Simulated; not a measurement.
**Levels of theory for K2PdCl4 (P4/mmm)**

All numbers come from an electronic-structure code. No magnetic order and no zero-point or thermal motion.

The cell is K2PdCl4 (started from an entry of an open crystallographic database); cell and atoms were relaxed with r2SCAN. Space group P4/mmm (No. 123), tetragonal; a = 7.074 Å, c = 4.090 Å in the conventional setting, 29.24 Å³ an atom. Around K lie 8 Cl at 3.24 Å; around Pd lie 4 Cl at 2.32 Å; around Cl lie 1 Pd at 2.32 Å and 4 K at 3.24 Å.

```cif
data_structure
_symmetry_space_group_name_H-M 'P4/mmm'
_symmetry_Int_Tables_number 123
_cell_length_a 7.0740
_cell_length_b 7.0740
_cell_length_c 4.0902
_cell_angle_alpha 90.000
_cell_angle_beta 90.000
_cell_angle_gamma 90.000
_cell_volume 204.68
loop_
_atom_site_label
_atom_site_type_symbol
_atom_site_symmetry_multiplicity
_atom_site_Wyckoff_symbol
_atom_site_fract_x
_atom_site_fract_y
_atom_site_fract_z
_atom_site_occupancy
K1 K 2 e 0.00000 0.50000 0.50000 1
Pd1 Pd 1 a 0.00000 0.00000 0.00000 1
Cl1 Cl 4 j 0.23175 0.23175 0.00000 1
```

Relaxed lattice by functional, symmetry kept:
```
functional  k mesh  a (Å)  c (Å)  volume (Å³/atom)
       PBE   4×4×6  7.174  4.211             30.96
    r2SCAN   4×4×6  7.074  4.090             29.24
```

On this one geometry the levels give:
```
  level  k mesh  gap (eV)      kind  edges  least direct gap (eV)
    PBE   4×4×6      1.44  indirect  A → M                   1.51
PBE+SOC   4×4×6      1.39  indirect  A → M                   1.43
 r2SCAN   4×4×6      1.72  indirect  A → M                   1.81
  HSE06   2×2×4      3.15  indirect  X → M                   3.17
   PBE0   2×2×4      3.92  indirect  X → M                   3.93
```
PBE: smearing of 0.02 eV; the others have fixed occupations.
Wave cutoffs: 420 eV, 500 eV (r2SCAN).

HSE06 gives an indirect gap of 3.15 eV, from X to M; the least direct gap is 3.17 eV at M. Least and direct gap differ so little that the kind isn't settled. Spin-orbit coupling changes the PBE gap by -0.05 eV, to 1.39 eV.

r2SCAN covers 17 % of the step from PBE to HSE06. For gaps to 0.1 eV, spin-orbit coupling (up to 0.09 eV here) is at the margin. Direct and least gap lie within 0.04 eV at some levels, so the kind of gap isn't settled.

Only the levels marked +SOC include spin-orbit coupling.

The meshes of the hybrids are coarse, so their gaps aren't converged to the digits shown.

Run times: 7 timed runs behind this (inputs of 7 atoms) took 11 to 91 s of wall time each (median 19 s), on 2 threads of AMD EPYC 7R13 (Zen 3), plus one NVIDIA H100 GPU for 3 of the runs. For example: PBE band structure, 11 s on 2 threads; r2SCAN single point, 11 s on 2 threads; PBE relaxation, 19 s on 2 threads; HSE06 single point, 30 s on one NVIDIA H100 GPU, with 2 threads; r2SCAN relaxation, 44 s on 2 threads; PBE0 single point, 91 s on one NVIDIA H100 GPU, with 2 threads. The times give a sense of scale, and aren't a controlled comparison. The hosts were shared with other jobs. The program was a development build.
